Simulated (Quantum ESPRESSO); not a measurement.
**TiSi: phonons with LDA**

The system is TiSi.

```
CELL_PARAMETERS angstrom
3.79895 0.00000 0.00000
0.00000 1.80670 2.13948
0.00000 -1.80670 2.13948
ATOMIC_POSITIONS crystal
Ti 0.00000 0.04484 0.04484
Si 0.50000 0.55666 0.55666
```

The cell comes from a database or a generator and needn't be the stable form of this composition.

```yaml
Program: Quantum ESPRESSO 7.5
Task: phonons
Functional: LDA
Potentials_or_basis: GBRV 1.5 LDA
Cutoff: 612 eV
Density_cutoff: 4898 eV
k_mesh: 7 × 10 × 10
Occupations: cold, width 0.136 eV
Spin: no spin polarisation
Form_of_the_LDA_correlation: PZ81
Mixing_beta: 0.5
Most_SCF_iterations: 120
SCF_threshold: 4e-10 Ry
```

The relaxed volume is 13.74 Å³/atom. The relaxed cell is a = 3.784 Å, b = 2.707 Å, c = 2.707 Å, α = 82.21°, β = 90.00°, γ = 90.00° and the space group after relaxing (to 0.05 Å) is Cmmm (No. 65). The pressure after relaxing is 0.0 GPa and the band gap on the k mesh is none (metal or under the smearing width). The highest phonon frequency at Γ is 370 cm⁻¹.

The path:
| step | energy change (eV) | largest force (eV/Å) | pressure (GPa) | volume (Å³) |
| --- | --- | --- | --- | --- |
| 1 | 0.0000 | 0.0319 | -7.95 | 29.37 |
| 2 | -0.0393 | 0.0406 | -2.56 | 28.19 |
| 3 | -0.0452 | 0.0437 | 0.26 | 27.63 |
| 4 | -0.0469 | 0.0434 | 0.48 | 27.55 |
| 5 | -0.0488 | 0.0429 | 0.46 | 27.50 |
| 6 | -0.0507 | 0.0414 | 0.37 | 27.45 |
| 7 | -0.0512 | 0.0369 | 0.12 | 27.45 |
| 8 | -0.0513 | 0.0358 | -0.01 | 27.48 |
| 9 | -0.0514 | 0.0323 | -0.08 | 27.50 |
| 10 | -0.0515 | 0.0289 | -0.10 | 27.50 |
| 11 | -0.0516 | 0.0238 | -0.10 | 27.50 |
| 12 | -0.0518 | 0.0160 | -0.08 | 27.50 |
| 13 | -0.0518 | 0.0043 | -0.03 | 27.49 |
| 14 | -0.0519 | 0.0015 | -0.01 | 27.48 |
| 15 | -0.0519 | 0.0007 | 0.02 | 27.48 |
| 16 | -0.0519 | 0.0005 | 0.01 | 27.48 |
| 17 | -0.0519 | 0.0001 | 0.00 | 27.48 |

Final structure:
```cif
data_structure
_symmetry_space_group_name_H-M 'P 1'
_symmetry_Int_Tables_number 1
_cell_length_a 3.7837
_cell_length_b 2.7074
_cell_length_c 2.7074
_cell_angle_alpha 82.210
_cell_angle_beta 90.000
_cell_angle_gamma 90.000
_cell_volume 27.48
loop_
_atom_site_label
_atom_site_type_symbol
_atom_site_fract_x
_atom_site_fract_y
_atom_site_fract_z
_atom_site_occupancy
Ti1 Ti 0.00000 0.05076 0.05076 1
Si1 Si 0.50000 0.55074 0.55074 1
```

Levels at points of the mesh, in eV from the Fermi level:
| k point | band 4 | band 5 | band 6 | band 7 | band 8 | band 9 | band 10 | band 11 | band 12 | band 13 |
| --- | --- | --- | --- | --- | --- | --- | --- | --- | --- | --- |
| (0.00, 0.00, 0.00) | -32.08 | -12.10 | -2.63 | -1.86 | -1.28 | 1.85 | 2.48 | 3.24 | 5.73 | 6.45 |
| (0.00, 0.00, -0.50) | -32.09 | -7.66 | -6.60 | -3.16 | -0.88 | 1.74 | 2.56 | 4.64 | 4.89 | 5.23 |
| (0.00, -0.50, -0.50) | -32.53 | -5.80 | -3.72 | -1.60 | -1.36 | -1.05 | -0.46 | 3.03 | 3.30 | 4.67 |

Phonon frequencies in cm⁻¹ (negative: imaginary):
```tsv
q point	frequencies
(0.000, 0.000, 0.000)	-10 -9 -9 140 316 370
```

Run time: 14 min on 1 thread of AMD EPYC 7R43 64-Core Processor (Zen 3), with other jobs on the host, peak memory 0.16 GiB.

Caveat: the mesh is thin for the phonons of a metal; the cell relaxed to another space group than the one typed.
